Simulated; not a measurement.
**ScF3 under changes of volume**

One of the cells (16.150 Å³/atom); the others are scaled copies at fixed shape and fractional positions:

```
Sc F
1.0
     4.01245    0.00000    0.00000
     0.00000    4.01245    0.00000
     0.00000    0.00000    4.01245
Sc F
1 3
Direct
  0.00000 0.00000 0.00000
  0.00000 0.00000 0.50000
  0.00000 0.50000 0.00000
  0.50000 0.00000 0.00000
```

* Program: an electronic-structure code
* Functional: PBE
* Dispersion: D4
* Potentials or basis: built-in PAW
* Cutoff: 420 eV (not typed: the program's choice for these potentials)
* k mesh: 7 × 7 × 7
* Occupations: fermi-dirac, width 0.05 eV
* Spin: no spin polarisation

| volume (Å³/atom) | energy over the lowest point (meV/atom) | pressure (GPa) | gap on the mesh (eV) |
| --- | --- | --- | --- |
| 15.181 | ? | ? | ? |
| 15.504 | 22.32 | 7.1 | 6.59 |
| 15.827 | 10.45 | 4.7 | 6.48 |
| 16.150 | 3.14 | 2.5 | 6.37 |
| 16.473 | 0.00 | 0.6 | 6.27 |
| 16.796 | 0.58 | -1.2 | 6.16 |
| 17.119 | 4.65 | -2.8 | 6.06 |

Question: What does the run at 15.181 Å³/atom give?

Answer: Energy over the lowest point 39.46 meV/atom; pressure 9.8 GPa; gap on the mesh 6.70 eV.

Worked out: A Birch-Murnaghan fit of order 3 (a polynomial in V^(-2/3)) to the other rows has its minimum at 16.58 Å³/atom with B0 = V·E''(V) = 93 GPa and B' = 3.8. It gives 39.20 meV/atom at 15.181 Å³/atom, against the run's 39.46, and -dE/dV = 9.7 GPa, against 9.8. A straight line through the other rows of the gap, of slope -5.35 eV per unit of ln V, extrapolates to 6.70 eV, against the run's 6.70.

Energies are extrapolated to zero smearing.

Caveats: odd divisions of the mesh miss points on the zone boundary, where band edges often lie, so the gap on the mesh can be too wide.

A mesh can miss the band edges.

Timing: 7 timed runs behind this (PBE+D4 single point; inputs of 4 atoms) took 1.1 to 1.6 s of wall time each (median 1.3 s), on 2 threads of Arm Neoverse V1. Launch command: `dft run input.yaml --threads 2 --pin off --max-ram 5120MiB --backend cpu --events-out ev --progress --plain --runs-dir out`. The hosts were shared, so the times are rough. The program was a development build.
